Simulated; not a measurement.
# Straining Sb2Au

Method: DFT PBEsol, scalar-relativistic, plane waves, PAW. (420 eV cutoff, 8×8×6 k-mesh, Gaussian smearing of 0.10 eV, no spin polarisation)

Reference structure (relaxed):

```
Sb Au
1.0
     3.38763    3.38763    0.00000
    -3.38763    3.38763    0.00000
     0.00000    0.00000    6.77526
Sb Au
4 2
Direct
  0.00000 0.50000 0.75000
  0.50000 0.00000 0.75000
  0.50000 0.00000 0.25000
  0.00000 0.50000 0.25000
  0.00000 0.00000 0.00000
  0.50000 0.50000 0.50000
```

Deformation: uniaxial strain along c, with the lengths of a and b and the atoms relaxed and the angles held, all within the symmetry that the strain leaves. Energies are extrapolated to zero smearing. Stress is positive in compression, on the Cartesian axes of the cell above. On this cell's mesh the reference holds a stress of up to 0.13 GPa.

Spin–orbit coupling is left out, which can shift energies with elements as heavy as these.

Strains computed: -6.0, -4.0, -2.0, +2.0, +4.0, +6.0 %.

(1) At which strain does the energy stand 10.1 meV/atom over the relaxed crystal with σxx = 0.00, σyy = 0.00, σzz = -1.64 GPa?

## Answers

(1) +6.0 %.

Wall time of the runs with 6 atoms in the input, where recorded: PBEsol single point, 32 s on one thread of Arm Neoverse V1; PBEsol cell relaxation (6 runs), 1.8 to 2.5 min each on one thread of Arm Neoverse V2. The times give a sense of scale, and aren't a controlled comparison. The hosts were shared, so the times are rough. The program was a development build.
